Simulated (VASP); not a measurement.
A run of VASP 6.6.1:

INCAR

```
SYSTEM = GaP
PREC = Accurate
ENCUT = 600
EDIFF = 1E-7
ISMEAR = 0
SIGMA = 0.02
LREAL = .FALSE.
LASPH = .TRUE.
NELM = 60
ALGO = Normal
ISIF = 3
LWAVE = .FALSE.
LCHARG = .FALSE.
METAGGA = R2SCAN
LMIXTAU = .TRUE.
IBRION = 2
NSW = 80
EDIFFG = -0.004
```

The input KPOINTS:

```
regular mesh
0
G
  9 9 4
  0 0 0
```

File POSCAR:

```
GaP
1.0
    3.8417188800      0.0000000000      0.0000000000
   -1.9208594400      3.3270261500      0.0000000000
    0.0000000000      0.0000000000      6.3329327300
Ga P
2 2
Direct
    0.6666666700      0.3333333300      0.5000544900
    0.3333333300      0.6666666700      0.0000544900
    0.6666666700      0.3333333300      0.8739455100
    0.3333333300      0.6666666700      0.3739455100
```

Potentials or basis: VASP PAW PBE potentials, release 64 (Ga_d, P).

Run with:

```console
$ cat potpaw_PBE.64/Ga_d/POTCAR potpaw_PBE.64/P/POTCAR > POTCAR
$ mpirun -np 1 vasp_std > vasp.out
```

Hardware: 1 thread of Intel(R) Xeon(R) 6975P-C (Granite Rapids), with other jobs on the host.

Problem. How long does it take, and how much memory?

Solution. Wall time 5.9 min on 1 thread of Intel(R) Xeon(R) 6975P-C (Granite Rapids), with other jobs on the host, peak memory 0.28 GiB. Counts: scf iterations 33, k points 36, ion steps 2.
